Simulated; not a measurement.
# NiO2 (P-3m1): notebook, part 3 of 3

## 4. Band structure, PBEsol, collinear spin, ferromagnetic start

The input, input.yaml:

```yaml
crystal:
  lattice:
    - [2.798781865, 0.0, 0.0]
    - [-1.3993909325, 2.4238161948, 0.0]
    - [0.0, 0.0, 4.618273]
  atoms:
    - { symbol: Ni, position: [0.0, 0.0, 0.5], spin: 1.0 }
    - { symbol: O, position: [0.3333333333, 0.6666666667, 0.293961] }
    - { symbol: O, position: [0.6666666667, 0.3333333333, 0.706039] }
hamiltonian:
  xc: pbesol
  pseudopotentials: { kind: paw }
magnetization:
  spin_polarized: true
kpoints:
  mp_grid: { grid: [8, 8, 5] }
  band_path:
    path:
      - [[0.0, 0.0, 0.0], [0.5, 0.0, 0.0], [0.3333333333, 0.3333333333, 0.0], [0.0, 0.0, 0.0], [0.0, 0.0, 0.5], [0.5, 0.0, 0.5], [0.3333333333, 0.3333333333, 0.5], [0.0, 0.0, 0.5]]
      - [[0.5, 0.0, 0.5], [0.5, 0.0, 0.0]]
      - [[0.3333333333, 0.3333333333, 0.0], [0.3333333333, 0.3333333333, 0.5]]
    npoints: 14
scf:
  occupations: { method: fermi_dirac, width: 0.05 }
  n_extra_bands: 7
output:
  forces: true
  stress: true
  eigenvalues: true
  fatbands: false
  write_density: true
  write_potential: true
  elf: true
  volumetric_format: npy
```

Potentials or basis: built-in PAW.

Command:

```bash
$ dft run input.yaml --threads 2 --pin off --max-ram 5632MiB --backend cpu --events-out ev --progress --plain --runs-dir out
```

Log:

```text
Warning: RAYON_NUM_THREADS=2 ignored (pool sized by the plan → 2); use --threads N
scf.n_extra_bands = 7 over 15 filled bands (N_el = 30.0): the run solves 22 bands
Engine: dft, aarch64-unknown-linux-gnu
Pseudopotentials: kind: paw
Pseudopotential: Ni, paw, valence charge 18, recommended cutoff 420 eV (normal), Ni.paw
Pseudopotential: O, paw, valence charge 6, recommended cutoff 420 eV (normal), O.paw
Functional definition: PBEsol
  exchange = pbesol_x
  correlation = pbesol_c
Crystal: 3 atoms, lattice volume = 31.329 Å³
Basis set: ecut = 420 eV, 603 PW (Γ), exchange–correlation on 40×40×64 points (8 copies of the dense FFT grid, shifted against one another)
Bands: 22, of which v1, the nominal top of the filled ones, is band 15 counted from 1 (14 counted from 0)
Symmetry: 12 space group operations
Space group: P-3m1 (ITA 164), of the structure as read, at distance tolerance 3.2e-5 Å
Magnetic group: BNS 164.85 (UNI 1315), of the structure as read, at distance tolerance 3.2e-5 Å
k-points: 40 of 320
Non-local potential: Ni, projectors of the file, l = 0: 3, l = 1: 2, l = 2: 3, l = 3: 1
Non-local potential: O, projectors of the file, l = 0: 2, l = 1: 2, l = 2: 1
PAW form: soft (Blöchl's): semilocal exchange-correlation on the pseudo side does not see the compensation charge
[... 29 lines left out ...]
Spin contamination: 0.0000 ħ² per cell (⟨S²⟩ above its minimum at these occupations)
Per-site moments (μB) at R_I (Å): [(2.252738074449489e-6, 0.7735333730568066), (-1.512366172729346e-6, 0.7735333730568067), (-1.5123661727394642e-6, 0.7735333730568066)]
Free energy (F): -6923.824941 eV
Harris-Foulkes:  -6923.824941 eV  (|F-HF|=0.00e0)
Internal energy: -6923.824935 eV  (E = F + TS)
E sigma→0 (E₀):  -6923.824938 eV
Entropy (-TS):   -0.000006 eV (-0.002 meV/atom)
Fermi energy:    7.699435 eV
--- Per-component energies (eV) ---
  E_band       = -504.368808
  E_kinetic    = 622.389798
  E_local      = -6056.245584  (includes V_loc(G=0)·N_el)
  E_nonlocal   = 723.553720
  E_hartree    = 2536.811331
  E_xc         = -228.545983
  E_vxc        = -294.107232  (∫ρ·V_xc dr)
  E_paw        = -1887.726210  (= ΣΔE_a)
  E_vpaw       = -573.587190  (= ΣTr[D̂ρ^β])
  E_aug_tail   = 0.004703  (compensation charges beyond the density's cutoff)
  E_ewald      = -2634.334574
  E_core_change = 0.267865  (= ΣΔE_core)
  E_smearing   = -0.000006  (= −TS)
  E_closure    = 0.000000  (closes the sum)
  Σ components = -6923.824941   (vs F -6923.824941, Δ=0.00e0)
--- Forces (eV/Å), atoms counted from 1 ---
  atom   1  Ni     0.00000000     0.00000000     0.00000000
  atom   2  O     -0.00000000     0.00000000     0.47456051
  atom   3  O     -0.00000000    -0.00000000    -0.47456051
  max |Σ_I F_I| component: 3.70e-17 eV/Å
--- Stress (GPa, compression-positive) ---
       -4.805689       0.000000       0.000000
        0.000000      -4.805689       0.000000
       -0.000000       0.000000      -4.155175
  P = ⅓ Tr σ = -4.5889 GPa (-45.889 kbar)
--- Band table (eV; the first three rows and the last of 80) ---
  k-point 0 ↑: bands = ["-96.6797", "-57.2533", "-57.2533", "-56.9950", "-12.3707", "-9.9022", "1.3621", "1.7042", "1.7042", "5.1073", "5.1073", "6.1271", "6.1271", "6.4521", "6.8041", "9.3980", "9.3980", "14.7571", "18.1255", "21.9905", "26.8554", "26.8554"]
  k-point 1 ↑: bands = ["-96.6797", "-57.2533", "-57.2533", "-56.9950", "-12.3337", "-9.9691", "1.5759", "1.7070", "1.7070", "5.1063", "5.1063", "5.9384", "6.1139", "6.1139", "6.9957", "9.4117", "9.4117", "15.2276", "18.0055", "21.7085", "26.8561", "26.8561"]
  k-point 2 ↑: bands = ["-96.6797", "-57.2533", "-57.2533", "-56.9950", "-12.2696", "-10.0807", "1.7122", "1.7122", "1.9906", "5.1048", "5.1048", "5.2658", "6.0932", "6.0932", "7.0975", "9.4347", "9.4347", "16.3282", "17.4385", "21.2905", "26.8676", "26.8676"]
  k-point 39 ↓: bands = ["-96.6745", "-57.2955", "-57.2817", "-56.9867", "-10.3224", "-10.2555", "1.2317", "1.5861", "2.5479", "3.5286", "3.7409", "4.5199", "5.4825", "6.2425", "6.4944", "8.7662", "8.8315", "20.4077", "21.4355", "22.2686", "23.0869", "23.3536"]
```

It took 5 s on 2 threads of Arm Neoverse V1, shared host; peak memory 0.32 GiB.

What came out:

* Free energy: -6923.8249 eV
* Pressure: -4.6 GPa
* Largest force: 0.475 eV/Å
* Band gap on the k mesh: 0.95 eV, indirect (least direct gap 1.18 eV)
* Band gap along the path: 1.04 eV, indirect (least direct gap 1.30 eV)
* Net moment: 0.00 μB per cell
* Absolute moment: 0.00 μB per cell

Forces in eV/Å, atoms in the order of the input:
```
Ni   0.000  0.000  0.000
O    0.000  0.000  0.475
O    0.000  0.000 -0.475
```

Levels at the corners of the path, in eV from the valence-band top:
Spin up:
```
point  band 13  band 14  band 15  band 16  band 17  band 18
    Γ    -1.10    -0.78    -0.42     2.17     2.17     7.53
    M    -1.72    -1.66    -1.02     1.55     2.12    12.31
    K    -1.80    -0.73    -0.73     1.29     1.29    13.84
    Γ    -1.10    -0.78    -0.42     2.17     2.17     7.53
    A    -1.14    -1.14    -0.12     2.21     2.21     9.62
    L    -1.69    -1.62    -1.09     1.56     2.04    11.59
    H    -1.78    -0.83    -0.83     1.58     1.58    13.50
    A    -1.14    -1.14    -0.12     2.21     2.21     9.62
    L    -1.69    -1.62    -1.09     1.56     2.04    11.59
    M    -1.72    -1.66    -1.02     1.55     2.12    12.31
    K    -1.80    -0.73    -0.73     1.29     1.29    13.84
    H    -1.78    -0.83    -0.83     1.58     1.58    13.50
```
Spin down:
```csv
point,band 13,band 14,band 15,band 16,band 17,band 18
Γ,-1.10,-0.78,-0.42,2.17,2.17,7.53
M,-1.72,-1.66,-1.02,1.55,2.12,12.31
K,-1.80,-0.73,-0.73,1.29,1.29,13.84
Γ,-1.10,-0.78,-0.42,2.17,2.17,7.53
A,-1.14,-1.14,-0.12,2.21,2.21,9.62
L,-1.69,-1.62,-1.09,1.56,2.04,11.59
H,-1.78,-0.83,-0.83,1.58,1.58,13.50
A,-1.14,-1.14,-0.12,2.21,2.21,9.62
L,-1.69,-1.62,-1.09,1.56,2.04,11.59
M,-1.72,-1.66,-1.02,1.55,2.12,12.31
K,-1.80,-0.73,-0.73,1.29,1.29,13.84
H,-1.78,-0.83,-0.83,1.58,1.58,13.50
```

Caveat: the pressure holds a Pulay correction of +0.9 GPa for the finite cutoff; the PAW data sets come from PBE, with cores solved anew for the run's functional, which leaves a small shift of forces and pressure; the starting moments weren't kept.

## 5. Band structure, RPBE, collinear spin, ferromagnetic start

Edit input.yaml of step 4 so:

```diff
@@ -10,3 +10,3 @@
 hamiltonian:
-  xc: pbesol
+  xc: rpbe
   pseudopotentials: { kind: paw }
```

Command:

```bash
$ dft run input.yaml --threads 2 --pin off --max-ram 5632MiB --backend cpu --events-out ev --progress --plain --runs-dir out
```

It took 5.3 s on 2 threads of Arm Neoverse V1, shared host; peak memory 0.32 GiB.

Results (log left out):

```
Free energy             : -6980.2747 eV
Pressure                : 8.0 GPa
Largest force           : 0.209 eV/Å
Band gap on the k mesh  : 1.07 eV, indirect (least direct gap 1.29 eV)
Band gap along the path : 1.15 eV, indirect (least direct gap 1.40 eV)
Net moment              : 0.00 μB per cell
Absolute moment         : 0.00 μB per cell
```

Forces on the atoms (eV/Å):
```
Ni   0.000  0.000  0.000
O    0.000  0.000 -0.209
O    0.000  0.000  0.209
```

Stress tensor (GPa, compression positive):
```
9.09 0.00 0.00
0.00 9.09 0.00
0.00 0.00 5.86
```

Levels at the corners of the path, in eV from the valence-band top:
Spin up:
```csv
point,band 12,band 13,band 14,band 15,band 16,band 17,band 18,band 19
Γ,-1.03,-1.03,-0.70,-0.42,2.25,2.25,7.92,11.31
M,-2.13,-1.73,-1.64,-1.01,1.63,2.20,12.73,13.55
K,-2.67,-1.80,-0.74,-0.74,1.40,1.40,14.33,15.17
Γ,-1.03,-1.03,-0.70,-0.42,2.25,2.25,7.92,11.31
A,-1.94,-1.07,-1.07,-0.12,2.29,2.29,9.92,10.22
L,-1.73,-1.66,-1.55,-1.09,1.64,2.12,12.08,13.09
H,-2.92,-1.79,-0.84,-0.84,1.67,1.67,14.07,14.88
A,-1.94,-1.07,-1.07,-0.12,2.29,2.29,9.92,10.22
L,-1.73,-1.66,-1.55,-1.09,1.64,2.12,12.08,13.09
M,-2.13,-1.73,-1.64,-1.01,1.63,2.20,12.73,13.55
K,-2.67,-1.80,-0.74,-0.74,1.40,1.40,14.33,15.17
H,-2.92,-1.79,-0.84,-0.84,1.67,1.67,14.07,14.88
```
Spin down:
```tsv
point	band 13	band 14	band 15	band 16	band 17	band 18
Γ	-1.03	-0.70	-0.42	2.25	2.25	7.92
M	-1.73	-1.64	-1.01	1.63	2.20	12.73
K	-1.80	-0.74	-0.74	1.40	1.40	14.33
Γ	-1.03	-0.70	-0.42	2.25	2.25	7.92
A	-1.07	-1.07	-0.12	2.29	2.29	9.92
L	-1.66	-1.55	-1.09	1.64	2.12	12.08
H	-1.79	-0.84	-0.84	1.67	1.67	14.07
A	-1.07	-1.07	-0.12	2.29	2.29	9.92
L	-1.66	-1.55	-1.09	1.64	2.12	12.08
M	-1.73	-1.64	-1.01	1.63	2.20	12.73
K	-1.80	-0.74	-0.74	1.40	1.40	14.33
H	-1.79	-0.84	-0.84	1.67	1.67	14.07
```

Caveat: the pressure holds a Pulay correction of +0.8 GPa for the finite cutoff; the PAW data sets come from PBE, with cores solved anew for the run's functional, which leaves a small shift of forces and pressure; the starting moments weren't kept. RPBE gaps usually lie below the measured ones, often by a third to a half.

## 6. Summary

```csv
level,gap on the mesh (eV),pressure (GPa),moment (μB),largest force (eV/Å)
LDA,0.88,-11.3,0.00,0.87
PBE,1.02,2.9,0.00,0.04
PBEsol,0.95,-4.6,0.00,0.47
RPBE,1.07,8.0,0.00,0.21
```

Alike in all rows: task band structure; potentials or basis built-in PAW; spin collinear, ferromagnetic start; cell as given; k mesh 8 × 8 × 5; cutoff (eV) 420; smearing fermi-dirac 0.05 eV.

On the cell as given the gap runs from 0.88 eV (LDA) to 1.07 eV (RPBE). The pressure there spans -11.3 GPa (LDA) to 8.0 GPa (RPBE); a positive pressure means that this level wants a larger cell, a negative one a smaller.

Caveats: the starting moments weren't kept; the PAW data sets come from PBE, with cores solved anew for the run's functional, which leaves a small shift of forces and pressure (some runs).

Absolute energies hang on the potentials; compare differences alone.
